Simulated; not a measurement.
Runs of the program on AlAs. The structure is cubic, space group F-43m (No. 216). Conventional cell: a = 5.661 Å, b = 5.661 Å, c = 5.661 Å, α = 90.00°, β = 90.00°, γ = 90.00°. As (site symmetry -43m) is surrounded by 4 Al at 2.45 Å. Al (site symmetry -43m) has 4 As at 2.45 Å as nearest neighbours.

```csv
task,level,potentials or basis,spin,cell,k mesh,cutoff (eV),smearing,other keys,mesh quality,gap on the mesh (eV),pressure (GPa)
electrostatic potential,LDA+D3(BJ)-ATM,built-in PAW,off,volume scaled by 1.15,8 × 8 × 8,420,methfessel-paxton 0.01 eV,scf.algorithm = density_mixing,not flagged,(c),-10.2
single point,BHLYP+D4,JTH PAW,off,as given,5 × 5 × 5,1350,cold 0.01 eV,-,not flagged,(b),-3.0
single point,r2SCAN0,built-in PAW,"SOC, no magnetisation",volume scaled by 1.25,4 × 4 × 4,500,fermi-dirac 0.05 eV,-,coarse,1.96,-11.3
single point,wPBEh,built-in PAW,off,as given,5 × 5 × 5,420,gaussian 0.15 eV,-,not flagged,2.32,(a)
```

Q: Fill in the values left out.

A: (a) 1.4; (b) 4.66; (c) 0.81.

Caveats: some runs use coarse meshes; the PAW data sets come from PBE, with cores solved anew for the run's functional, which leaves a small shift of forces and pressure (some runs); the thresholds are loose for stress (some runs); odd divisions of the mesh miss points on the zone boundary, where band edges often lie, so the gap on the mesh can be too wide (some runs); the dispersion damping was fitted for another functional or another form of the correction (some runs).

A k mesh can miss the band edges, and rows without SOC leave out spin-orbit coupling on As.

Cost: 4 timed runs behind this (inputs of 2 atoms) needed 2.6 s to 4 min of wall time each, on one thread of Arm Neoverse V2. Of these: wPBEh single point, 18 s; r2SCAN0 single point with spin-orbit coupling, 1.7 min; BHLYP+D4 single point, 4 min. Launch command: `dft run input.yaml --threads 1 --pin off --max-ram 2560MiB --backend cpu --events-out ev --progress --plain --runs-dir out`. Each time covers all that its run computed. The hosts were shared, so the times are rough. The program was a development build.
